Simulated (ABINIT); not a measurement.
# GaAs (P6_3mc) in ABINIT: single point with LDA

Aim: the single point of GaAs with LDA.

Everything below comes from runs of ABINIT 10.8.3 (patched build). Logs are shortened: lines on timing, memory, paths and dates and some standing lists are left out, and cuts for length are marked. The log counts tension as positive stress, the text compression.

## (1) The structure

Symmetry: P6_3mc, No. 186, hexagonal system. Conventional cell: a = 3.994 Å, b = 3.994 Å, c = 6.586 Å, α = 90.00°, β = 90.00°, γ = 120.00°. As (site symmetry 3m) is surrounded by 4 Ga at 2.45 to 2.46 Å. Around Ga (site symmetry 3m) lie 4 As at 2.45 to 2.46 Å.

Measurements of this composition are mostly on another form, of space group No. 216.

## (2) Single point, LDA

The input, run.abi:

```
pp_dirpath "./"
pseudos "As.upf, Ga.upf"

acell 3.9935904432 3.9935904432 6.58610919 Angstrom
rprim
     1.0000000000     0.0000000000     0.0000000000
    -0.5000000000     0.8660254038     0.0000000000
     0.0000000000     0.0000000000     1.0000000000
ntypat 2
znucl 33 31
natom 4
typat 1 1 2 2
xred
     0.6666666667     0.3333333333     0.8740159000
     0.3333333333     0.6666666667     0.3740159000
     0.6666666667     0.3333333333     0.4999841000
     0.3333333333     0.6666666667     0.9999841000

ecut 36.0

kptopt 1
ngkpt 6 6 3
nshiftk 1
shiftk 0.0 0.0 0.0

ixc 7

nband 34
occopt 3
tsmear 0.00183747

nstep 100
tolvrs 1.0e-10

iomode 3
prtwf 0
prteig 0
prtebands 0
enunit 1
prtvol 2
prtden 1
prtvha 1
prtvclmb 1
prtpot 1
prtelf 1
```

Potentials or basis: PseudoDojo NC SR LDA v0.4.1 standard.

The run is started by

```console
$ abinit run.abi > log 2>&1
```

run.abo:

```text
.Version 10.8.3 of ABINIT
 Symmetries : space group P6_3 m c (#186); Bravais hP (primitive hexag.)
================================================================================
 Values of the parameters that define the memory need of the present run
     intxc =       0    ionmov =       0      iscf =       7    lmnmax =       6
     lnmax =       6     mgfft =      72  mpssoang =       3    mqgrid =    3362
     natom =       4  nloc_mem =       1    nspden =       1   nspinor =       1
    nsppol =       1      nsym =      12    n1xccc =    2501    ntypat =       2
    occopt =       3   xclevel =       1
       mpw =        6351          nfft =      145800          nkpt =          14
================================================================================
================================================================================

--------------------------------------------------------------------------------
------------- Echo of variables that govern the present computation ------------
--------------------------------------------------------------------------------
 -outvars: echo values of preprocessed input variables --------
            acell      7.5467921967E+00  7.5467921967E+00  1.2445942604E+01 Bohr
              amu      7.49215900E+01  6.97230000E+01
             ecut      3.60000000E+01 Hartree
           enunit           1
              ixc           7
         kptrlatt        6    0    0      0    6    0      0    0    3
          kptrlen      3.73378278E+01
            natom           4
            nband          34
            ngfft          45      45      72
             nkpt          14
            nstep         100
             nsym          12
           ntypat           2
           occopt           3
        prtebands           0
           prteig           0
           prtelf           1
           prtpot           1
         prtvclmb           1
           prtvha           1
           prtvol           2
            prtwf           0
            rprim      1.0000000000E+00  0.0000000000E+00  0.0000000000E+00
                      -5.0000000000E-01  8.6602540380E-01  0.0000000000E+00
                       0.0000000000E+00  0.0000000000E+00  1.0000000000E+00
          spgroup         186
           tolvrs      1.00000000E-10
           tsmear      1.83747000E-03 Hartree
            typat      1  1  2  2
           xangst      1.9967952216E+00  1.1528502587E+00  5.7563641512E+00
                      -5.4390004629E-16  2.3057005175E+00  2.4633095562E+00
                       1.9967952216E+00  1.1528502587E+00  3.2929498759E+00
                      -5.4390004629E-16  2.3057005175E+00  6.5860044709E+00
            xcart      3.7733960983E+00  2.1785712532E+00  1.0877951727E+01
                      -1.0278221273E-15  4.3571425064E+00  4.6549804245E+00
                       3.7733960983E+00  2.1785712532E+00  6.2227734117E+00
                      -1.0278221273E-15  4.3571425064E+00  1.2445744714E+01
             xred      6.6666666667E-01  3.3333333333E-01  8.7401590000E-01
                       3.3333333333E-01  6.6666666667E-01  3.7401590000E-01
                       6.6666666667E-01  3.3333333333E-01  4.9998410000E-01
                       3.3333333333E-01  6.6666666667E-01  9.9998410000E-01
            znucl       33.00000   31.00000

================================================================================

 chkinp: Checking input parameters for consistency.

================================================================================
== DATASET  1 ==================================================================

--- !DatasetInfo
iteration_state: {dtset: 1, }
dimensions: {natom: 4, nkpt: 14, mband: 34, nsppol: 1, nspinor: 1, nspden: 1, mpw: 6351, }
cutoff_energies: {ecut:  36.0, pawecutdg:  -1.0, }
electrons: {nelect:   5.60000000E+01, charge:   0.00000000E+00, occopt:   3.00000000E+00, tsmear:   1.83747000E-03, }
meta: {optdriver: 0, ionmov: 0, optcell: 0, iscf: 7, paral_kgb: 0, }
...

 Exchange-correlation functional for the present dataset will be:
[... 194 lines left out ...]
  3.56E-16 2.85E-16 3.37E-16 3.37E-16 1.26E-16 9.55E-17 9.50E-17 1.30E-16
  6.59E-17 4.67E-17 4.40E-17 7.06E-17 1.16E-15 1.16E-15 3.92E-16 3.92E-16
  4.47E-16 5.14E-16 1.48E-15 1.48E-15 6.69E-16 6.69E-16 2.46E-16 1.77E-13
  3.80E-12 5.33E-12
 reduced coordinates (array xred) for    4 atoms
       0.666666666667      0.333333333333      0.874015900000
       0.333333333333      0.666666666667      0.374015900000
       0.666666666667      0.333333333333      0.499984100000
       0.333333333333      0.666666666667      0.999984100000
 rms dE/dt=  5.9942E-04; max dE/dt=  1.0376E-03; dE/dt below (all hartree)
    1       0.000000000000      0.000000000000      0.001037572106
    2      -0.000000000000      0.000000000000      0.001037572106
    3      -0.000000000000      0.000000000000     -0.001038896070
    4       0.000000000000      0.000000000000     -0.001038896070

 cartesian coordinates (angstrom) at end:
    1      1.99679522160000     1.15285025872803     5.75636415119612
    2     -0.00000000000000     2.30570051745607     2.46330955619612
    3      1.99679522160000     1.15285025872803     3.29294987586388
    4     -0.00000000000000     2.30570051745607     6.58600447086388

 cartesian forces (hartree/bohr) at end:
    1     -0.00000000000000    -0.00000000000000    -0.00008341948224
    2      0.00000000000000     0.00000000000000    -0.00008341948224
    3      0.00000000000000     0.00000000000000     0.00008341948224
    4     -0.00000000000000    -0.00000000000000     0.00008341948224
 frms,max,avg= 4.8162261E-05 8.3419482E-05   0.000E+00  0.000E+00  5.319E-08 h/b

 cartesian forces (eV/Angstrom) at end:
    1     -0.00000000000000    -0.00000000000000    -0.00428960224762
    2      0.00000000000000     0.00000000000000    -0.00428960224762
    3      0.00000000000000     0.00000000000000     0.00428960224762
    4     -0.00000000000000    -0.00000000000000     0.00428960224762
 frms,max,avg= 2.4766030E-03 4.2896022E-03   0.000E+00  0.000E+00  2.735E-06 e/A
 length scales=  7.546792196691  7.546792196691 12.445942604424 bohr
              =  3.993590443200  3.993590443200  6.586109190000 angstroms
 Fermi (or HOMO) energy (eV) =   3.96260   Average Vxc (eV)= -10.33010
 Eigenvalues (   eV  ) for nkpt=  14  k points:
 kpt#   1, nband= 34, wtk=  0.00926, kpt=  0.0000  0.0000  0.0000 (reduced coord)
 -31.59502  -31.59356  -31.59007  -31.59007  -31.58949  -31.58949  -31.58063  -31.58063
 -31.57995  -31.57995  -11.25315  -11.17708  -11.17442  -11.17442  -11.16201  -11.16201
 -11.10724  -11.10724  -11.09526  -11.09526   -9.01701   -7.29841   -2.93624    2.57816
   2.57816    3.63707    3.82608    3.82608    4.06034    4.37973    7.26313    7.26313
   7.62357    9.17856
 kpt#   2, nband= 34, wtk=  0.05556, kpt=  0.1667  0.0000  0.0000 (reduced coord)
 -31.59392  -31.59339  -31.58985  -31.58951  -31.58905  -31.58888  -31.58029  -31.57975
 -31.57953  -31.57932  -11.26107  -11.19665  -11.17124  -11.16853  -11.15453  -11.15442
 -11.10990  -11.10664  -11.09909  -11.09372   -8.73282   -7.08355   -2.82095    0.76871
   1.43221    2.08280    3.25503    3.46432    5.49279    5.76611    7.37022    7.84574
   8.00326    9.42421
 kpt#   3, nband= 34, wtk=  0.05556, kpt=  0.3333  0.0000  0.0000 (reduced coord)
 -31.59366  -31.59296  -31.58964  -31.58956  -31.58922  -31.58922  -31.57996  -31.57991
 -31.57951  -31.57946  -11.27627  -11.23692  -11.16153  -11.15990  -11.14081  -11.13934
 -11.11563  -11.10599  -11.10227  -11.09068   -7.97630   -6.62907   -2.90873   -0.90569
  -0.43185    1.38041    2.17579    2.85710    5.24699    6.06837    7.72257    8.34963
[... 52 lines left out ...]
 -11.10900  -11.10780  -11.10005  -11.09650   -7.93125   -7.23018   -2.16156   -1.00804
   0.63032    1.26263    2.01108    2.35485    5.89430    6.94778    7.86315    7.98174
   8.47260    9.10372
 kpt#  13, nband= 34, wtk=  0.22222, kpt=  0.3333  0.1667  0.3333 (reduced coord)
 -31.59341  -31.59308  -31.58977  -31.58960  -31.58948  -31.58906  -31.57999  -31.57992
 -31.57971  -31.57942  -11.27079  -11.25905  -11.15403  -11.15178  -11.14363  -11.14128
 -11.11097  -11.10706  -11.09933  -11.09551   -7.18189   -6.73827   -2.93996   -2.37992
   0.29382    1.05829    1.17740    2.16361    5.57023    6.62202    7.52943    8.05933
   8.50857   10.38250
 kpt#  14, nband= 34, wtk=  0.03704, kpt=  0.3333  0.3333  0.3333 (reduced coord)
 -31.59349  -31.59349  -31.58974  -31.58974  -31.58967  -31.58933  -31.58007  -31.57996
 -31.57996  -31.57985  -11.26751  -11.26751  -11.15478  -11.14443  -11.14443  -11.14179
 -11.10659  -11.10426  -11.10426  -11.10070   -6.71087   -6.71087   -2.87107   -2.87107
  -0.41644    0.40110    1.68602    1.68602    6.36797    6.36797    7.20963    9.78153
   9.89952    9.89952
 Total charge density [el/Bohr^3]
)     Maximum=    2.4046E+00  at reduced coord.    0.7111    0.4222    0.8472
)Next maximum=    2.4046E+00  at reduced coord.    0.7111    0.2889    0.8472
)     Minimum=    4.1170E-05  at reduced coord.    0.3333    0.6667    0.0000
)Next minimum=    4.1170E-05  at reduced coord.    0.6667    0.3333    0.5000
   Integrated=    5.6000E+01

--- !EnergyTerms
iteration_state     : {dtset: 1, }
comment             : Components of total free energy in Hartree
kinetic             :  2.77151175798870E+02
hartree             :  1.15220723847104E+02
xc                  : -8.79058605726801E+01
Ewald energy        : -1.97643245618987E+02
psp_core            :  9.60291013234354E+00
local_psp           : -3.03388353372211E+02
non_local_psp       : -1.77753571056443E+02
internal            : -3.64716220842003E+02
'-kT*entropy'       : -2.90324755112176E-05
total_energy        : -3.64716249874479E+02
total_energy_eV     : -9.92443474552017E+03
band_energy         : -3.23327823091599E+01
...

 Cartesian components of stress tensor (hartree/bohr^3)
  sigma(1 1)=  2.21348605E-04  sigma(3 2)=  0.00000000E+00
  sigma(2 2)=  2.21348605E-04  sigma(3 1)=  0.00000000E+00
  sigma(3 3)=  2.25102113E-04  sigma(2 1)=  0.00000000E+00

-Cartesian components of stress tensor (GPa)         [Pressure= -6.5491E+00 GPa]
- sigma(1 1)=  6.51230081E+00  sigma(3 2)=  0.00000000E+00
- sigma(2 2)=  6.51230079E+00  sigma(3 1)=  0.00000000E+00
- sigma(3 3)=  6.62273281E+00  sigma(2 1)=  0.00000000E+00

== END DATASET(S) ==============================================================
================================================================================

 -outvars: echo values of variables after computation  --------
            acell      7.5467921967E+00  7.5467921967E+00  1.2445942604E+01 Bohr
           etotal     -3.6471624987E+02
            fcart     -1.4271733754E-28 -8.2397893244E-29 -8.3419482242E-05
                       4.2815201261E-28  2.4719367973E-28 -8.3419482242E-05
                       4.2815201261E-28  2.4719367973E-28  8.3419482242E-05
                      -7.1358668769E-28 -4.1198946622E-28  8.3419482242E-05
            rprim      1.0000000000E+00  0.0000000000E+00  0.0000000000E+00
                      -5.0000000000E-01  8.6602540380E-01  0.0000000000E+00
                       0.0000000000E+00  0.0000000000E+00  1.0000000000E+00
           strten      2.2134860542E-04  2.2134860485E-04  2.2510211274E-04
                       0.0000000000E+00  0.0000000000E+00  0.0000000000E+00
           xangst      1.9967952216E+00  1.1528502587E+00  5.7563641512E+00
                      -5.4390004629E-16  2.3057005175E+00  2.4633095562E+00
                       1.9967952216E+00  1.1528502587E+00  3.2929498759E+00
                      -5.4390004629E-16  2.3057005175E+00  6.5860044709E+00
             xred      6.6666666667E-01  3.3333333333E-01  8.7401590000E-01
                       3.3333333333E-01  6.6666666667E-01  3.7401590000E-01
                       6.6666666667E-01  3.3333333333E-01  4.9998410000E-01
                       3.3333333333E-01  6.6666666667E-01  9.9998410000E-01
 Calculation completed.
```

It took 2.5 min on 1 thread of Intel Xeon Platinum 8488C (Sapphire Rapids), shared host; peak memory 0.13 GiB.

What came out:

* Free energy: -9924.4347 eV
* Largest force: 0.004 eV/Å
* Band gap on the k mesh: 0.23 eV, direct
* Valence electrons inside the program's atomic spheres: As 12.39; Ga 10.82

Forces in eV/Å, atoms in the order of the input:
```
As   0.000  0.000 -0.004
As   0.000  0.000 -0.004
Ga   0.000  0.000  0.004
Ga   0.000  0.000  0.004
```

Caveat: the cutoff is too short for stress, so the log's stress isn't used. Expect the measured gap to be larger: semilocal functionals such as LDA lack the derivative discontinuity.
